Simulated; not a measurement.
Ni3Pt:

```xyz
4
Lattice="3.6246 0.0000 0.0000 0.0000 3.6246 0.0000 0.0000 0.0000 3.6246" Properties=species:S:1:pos:R:3 pbc="T T T"
Pt    0.0000    0.0000    0.0000
Ni    1.8123    1.8123    0.0000
Ni    0.0000    1.8123    1.8123
Ni    1.8123    0.0000    1.8123
```

The cell comes from a database or a generator and needn't be the stable form of this composition.

Base run:

- Program: an electronic-structure code
- Functional: PBEsol
- Potentials or basis: built-in PAW
- Cutoff: 420 eV (not typed: the program's choice for these potentials)
- k mesh: 7 × 7 × 7
- Occupations: fermi-dirac, width 0.05 eV
- Spin: no spin polarisation

Its results: band gap on the k mesh none (metal or under the smearing width); pressure -6.6 GPa.

Task: The run is repeated on the same cell with these changes: spin from no spin polarisation to collinear spin, random start. What comes out?

Result: Band gap on the k mesh none (metal or under the smearing width); pressure -5.0 GPa; net moment -2.08 μB per cell; site moments Pt -0.29; Ni -0.63 μB.

Caveats: the PAW data sets come from PBE, with cores solved anew for the run's functional, which leaves a small shift of forces and pressure.

Of two timed runs behind this (PBEsol single point; inputs of 4 atoms), the shorter took 3.5 s of wall time and the longer 40 s, on 2 threads of Intel Xeon at 2.5 GHz (Skylake/Cascade Lake). The hosts were shared, so the times are rough. The program was a development build.
